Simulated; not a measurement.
YRh2:

```xyz
6
Lattice="0.0000 3.7490 3.7490 3.7490 0.0000 3.7490 3.7490 3.7490 0.0000" Properties=species:S:1:pos:R:3 pbc="T T T"
Rh    2.8117    0.9373    2.8117
Rh    2.8117    2.8117    0.9373
Rh    0.9373    2.8117    2.8117
Rh    0.9373    0.9373    0.9373
Y     5.6235    5.6235    5.6235
Y     3.7490    3.7490    3.7490
```

| Property | Result |
| --- | --- |
| Program | unnamed code |
| Task | single point |
| Functional | PBE |
| Potentials or basis | built-in PAW |
| Cutoff | 420 eV (not typed: the program's choice for these potentials) |
| k mesh | 6 × 6 × 6 |
| Occupations | fermi-dirac, width 0.05 eV |
| Spin | no spin polarisation |

On this cell: pressure 3.1 GPa; largest force zero by symmetry; band gap on the k mesh none (metal or under the smearing width).

The same run follows on a disturbed copy (atoms moved at random, drawn with an rms of 0.05 Å):

```
CELL_PARAMETERS angstrom
0.00000 3.74900 3.74900
3.74900 0.00000 3.74900
3.74900 3.74900 0.00000
ATOMIC_POSITIONS crystal
Rh 0.12570 0.62143 0.11724
Rh 0.12269 0.12226 0.63177
Rh 0.62753 0.11990 0.12642
Rh 0.13046 0.11923 0.12308
Y 0.75533 0.75317 0.74126
Y 0.50619 0.50311 0.50023
```

Question: What does the disturbed cell give?

Answer: The energy (extrapolated to zero smearing) moves by +4.7 meV/atom; pressure 3.2 GPa; largest force 0.594 eV/Å; band gap on the k mesh none (metal or under the smearing width).

Forces in eV/Å, atoms in the order of the input:
```
Rh   0.102  0.337 -0.035
Rh  -0.278 -0.320  0.416
Rh   0.241 -0.027 -0.022
Rh   0.083  0.072 -0.089
Y    0.087  0.143 -0.117
Y   -0.236 -0.204 -0.153
```

Stress tensor (GPa, compression positive):
```
3.21 0.08 0.26
0.08 3.23 0.24
0.26 0.24 3.28
```

Run times: of two timed runs behind this (PBE single point; inputs of 6 atoms), the shorter took 2.5 s of wall time and the longer 37 s, on 2 threads of Arm Neoverse V1. Launch command: `dft run input.yaml --threads 2 --pin off --max-ram 5120MiB --backend cpu --events-out ev --progress --plain --runs-dir out`. The hosts were shared, and the program was a development build.
